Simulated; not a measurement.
# Zr-91 fingerprints of the forms of K2ZrF6

The numbers come from a DFT calculation (PBE, plane waves and PAW, scalar-relativistic, 420 eV cutoff). Q(Zr-91) = -176.0 mb, I = 5/2. The cells come from the COD and the Materials Project (computed, not necessarily observed phases), with the atoms as given or relaxed (PBE, cell held). Calculated pressures reach 3 GPa in size in them. Spin–orbit coupling is left out.

**Question.** A calculated Zr-91 parameter set reads: |C_Q| = 34.5 MHz, η = 0.86. Which structure does it belong to?
A.
K2ZrF6
Space group Cmcm (No. 63); a = 6.5602, b = 11.4105, c = 6.8827 Å.

| site | Wyckoff | site symmetry | x | y | z |
| --- | --- | --- | --- | --- | --- |
| K | 8f | m.. | 0.5000 | 0.8447 | 0.4999 |
| Zr | 4c | m2m | 0.5000 | 0.4483 | 0.2500 |
| F7 | 8f | m.. | 0.5000 | 0.6007 | 0.0476 |
| F11 | 8g | ..m | 0.6911 | 0.6996 | 0.7500 |
| F13 | 8g | ..m | 0.7064 | 0.9909 | 0.7500 |
B.
K2ZrF6
Space group C2/c (No. 15); a = 6.5665, b = 11.4444, c = 6.9420 Å, β = 90.57°.

```
site  Wyckoff  site symmetry       x       y       z
   K       8f              1  0.5191  0.8430  0.5021
  Zr       4e              2  0.5000  0.5486  0.7500
  F7       8f              1  0.2916  0.9866  0.7184
 F11       8f              1  0.6919  0.6949  0.7754
 F15       8f              1  0.4662  0.6001  0.0461
```

**Answer.** A. K2ZrF6 in Cmcm gives |C_Q| = 34.5 MHz, η = 0.86; there Zr has 8 F at 2.05–2.23 Å. K2ZrF6 in C2/c gives |C_Q| = 41.4 MHz, η = 0.97; there Zr has 8 F at 2.06–2.22 Å.

Run times: of two timed runs behind this (inputs of 18 atoms), the shorter took 44 s of wall time and the longer 70 s, on one thread of Arm Neoverse V1 or Intel Xeon 6975P-C (Granite Rapids). Launch command of the longer: `dft run input.yaml --threads 1 --pin off --max-ram 3072MiB --backend cpu --events-out ev --progress --plain --runs-dir out`. The hosts were shared, and the program was a development build.
